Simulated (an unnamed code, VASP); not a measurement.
This is a calculation of HfO2 for the unnamed code.

Contents of input.yaml:

```yaml
crystal:
  lattice:
    - [5.2881483861, 0.0, 0.0]
    - [0.0, 5.0706233964, 0.0]
    - [0.0, 0.0, 5.0989121849]
  atoms:
    - { symbol: Hf, position: [0.966994, 0.73252082, 0.74144035] }
    - { symbol: Hf, position: [0.533006, 0.73252082, 0.24144035] }
    - { symbol: Hf, position: [0.466994, 0.26747918, 0.74144035] }
    - { symbol: Hf, position: [0.033006, 0.26747918, 0.24144035] }
    - { symbol: O, position: [0.63212745, 0.9286454, 0.87926726] }
    - { symbol: O, position: [0.86787255, 0.9286454, 0.37926726] }
    - { symbol: O, position: [0.23394852, 0.53988305, 0.49229239] }
    - { symbol: O, position: [0.26605148, 0.53988305, 0.99229239] }
    - { symbol: O, position: [0.76605148, 0.46011695, 0.99229239] }
    - { symbol: O, position: [0.73394852, 0.46011695, 0.49229239] }
    - { symbol: O, position: [0.13212745, 0.0713546, 0.87926726] }
    - { symbol: O, position: [0.36787255, 0.0713546, 0.37926726] }
hamiltonian:
  xc: pbe
  pseudopotentials: { kind: paw }
kpoints:
  mp_grid: { grid: [5, 6, 5] }
scf:
  occupations: { method: fermi_dirac, width: 0.05 }
output:
  forces: true
  stress: true
  eigenvalues: true
```

Potentials or basis: unnamed-code PAW.

Run with:

```console
$ dft run input.yaml --threads 4 --pin off --max-ram 11264MiB --backend cpu --events-out ev --progress --plain --runs-dir out
```

Task: Translate it to VASP 6.6.1. Potentials there: VASP PAW PBE potentials, release 64 (Hf_pv, O).

Result: As run (the cutoff follows the program's own potentials):

The input INCAR:

```
PREC = Accurate ; ENCUT = 520
EDIFF = 1E-7 ; ISMEAR = -1
SIGMA = 0.05 ; LREAL = False
LASPH = True ; NELM = 80
ALGO = Normal ; ISIF = 2
LWAVE = False ; LCHARG = False
GGA = PE ; NBANDS = 56
```

Contents of KPOINTS:

```
Automatic mesh
0
Gamma
  5 6 5
```

File POSCAR:

```
HfO2
1.0
    5.2881483861      0.0000000000      0.0000000000
    0.0000000000      5.0706233964      0.0000000000
    0.0000000000      0.0000000000      5.0989121849
Hf O
4 8
Direct
    0.9669940000      0.7325208200      0.7414403500
    0.5330060000      0.7325208200      0.2414403500
    0.4669940000      0.2674791800      0.7414403500
    0.0330060000      0.2674791800      0.2414403500
    0.6321274500      0.9286454000      0.8792672600
    0.8678725500      0.9286454000      0.3792672600
    0.2339485200      0.5398830500      0.4922923900
    0.2660514800      0.5398830500      0.9922923900
    0.7660514800      0.4601169500      0.9922923900
    0.7339485200      0.4601169500      0.4922923900
    0.1321274500      0.0713546000      0.8792672600
    0.3678725500      0.0713546000      0.3792672600
```

Potentials or basis: VASP PAW PBE potentials, release 64 (Hf_pv, O).

Command:

```bash
$ cat potpaw_PBE.64/Hf_pv/POTCAR potpaw_PBE.64/O/POTCAR > POTCAR
$ mpirun -np 1 vasp_std > vasp.out
```

Both were run:

|  | VASP | unnamed code | unnamed code less VASP |
| --- | --- | --- | --- |
| gap on the k mesh at the Fermi level (eV) | 4.30 | 4.35 | +0.048 |
| least direct gap on the mesh (eV) | 4.51 | 4.55 | +0.041 |
| pressure (GPa) | -3.6 | -0.4 | +3.16 |
| largest component of the traceless stress (GPa) | 0.27 | 0.25 | -0.019 |
| rms of the force components (eV/Å) | 0.053 | 0.040 | -0.0129 |

Atom by atom the forces differ by 0.026 eV/Å (rms over components). The two sets of potentials don't hold the same shells in valence.

Caveats: spin-orbit coupling is left out, which moves the levels of the heavy elements; an odd mesh through Γ misses points on the zone boundary, where band edges often lie (VASP); odd divisions of the mesh miss points on the zone boundary, where band edges often lie, so the gap on the mesh can be too wide (unnamed code); the pressure holds a Pulay correction of +0.8 GPa for the finite cutoff (unnamed code).

Time and hardware:

- unnamed code: 10 s of wall time on 4 threads of an Arm Neoverse V2, started by `dft run input.yaml --threads 4 --pin off --max-ram 11264MiB --backend cpu --events-out ev --progress --plain --runs-dir out`.

Each time is that of a single run on a host shared with other jobs, which can slow it. A run may also have computed things that aren't shown. The unnamed code was a development build. These times show the scale of the cost.
